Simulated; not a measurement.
Ba3MgNb2O9: Coordination and 137Ba quadrupole coupling

Cell: a Materials Project structure (computed, not necessarily an observed phase), ions relaxed with PBE at fixed cell.

Space group P-3m1 (No. 164); a = 5.8624, c = 7.1945 Å, γ = 120.00°.

| site | Wyckoff | site symmetry | x | y | z |
| --- | --- | --- | --- | --- | --- |
| Ba1 | 1a | -3m. | 0.0000 | 0.0000 | 0.0000 |
| Ba2 | 2d | 3m. | 0.3333 | 0.6667 | 0.6693 |
| Mg | 1b | -3m. | 0.0000 | 0.0000 | 0.5000 |
| Nb | 2d | 3m. | 0.3333 | 0.6667 | 0.1789 |
| O7 | 6i | .m. | 0.8274 | 0.1726 | 0.6756 |
| O13 | 3e | .2/m. | 0.5000 | 0.0000 | 0.0000 |

One atom of each set is listed.

The numbers come from a DFT calculation (PBE, plane waves and PAW, scalar-relativistic, 420 eV cutoff, Γ-centred 5×5×4 k-points, Fermi–Dirac smearing 0.02 eV).

Q(137Ba) = 236.0 mb.

(1) Order the Ba environments from the weakest to the strongest quadrupole coupling.
A. Ba1: 12 O at 2.92–2.93 Å
B. Ba2: 12 O at 2.92–2.97 Å

Answers

(1) B (0.286 MHz, η = 0.00), A (3.02 MHz, η = 0.00).

An axis of threefold or higher order runs through Ba2 and Ba1, so V_zz lies along it and η is zero. Like point charges on the first shell alone (each adding as 1/d³) would give the same order.

Without spin–orbit coupling (the program notes it for Ba) the gradients can shift by some per cent, and by up to a factor of two, as the program warns.

Timing: the run behind this (15 atoms in its input) took 86 s on one thread of Arm Neoverse V2. Launch command: `dft run input.yaml --threads 1 --pin off --max-ram 2560MiB --backend cpu --events-out ev --progress --plain --runs-dir out`. The host was shared, and the program was a development build.
